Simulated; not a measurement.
# TaF3: the effect of functional

TaF3:

```xyz
4
Lattice="3.9777 0.0000 0.0000 0.0000 3.9777 0.0000 0.0000 0.0000 3.9777" Properties=species:S:1:pos:R:3 pbc="T T T"
Ta    0.0000    0.0000    0.0000
F     0.0000    0.0000    1.9889
F     0.0000    1.9889    0.0000
F     1.9889    0.0000    0.0000
```

The cell isn't the ideal one: volume scaled by 1.06.

Alike in all runs:

* Program: an electronic-structure code
* Task: single point
* Potentials or basis: built-in PAW
* Cutoff: 420 eV (not typed: the program's choice for these potentials)
* k mesh: 7 × 7 × 7
* Occupations: fermi-dirac, width 0.05 eV
* Spin: no spin polarisation

```tsv
functional	pressure (GPa)
LDA	5.7
PBE	?
PBEsol	10.1
```

What does the run with functional PBE give?

Pressure 14.7 GPa.

Caveats: the PAW data sets come from PBE, with cores solved anew for the run's functional, which leaves a small shift of forces and pressure (some runs).

Wall-clock times with 4 atoms in the input: PBEsol single point, 3.2 s; LDA single point, 3.3 s; PBE single point, 3.6 s. They ran on one thread of Intel Xeon at 2.3 GHz. Each time covers all that its run computed. The hosts were shared with other jobs. The program was a development build.
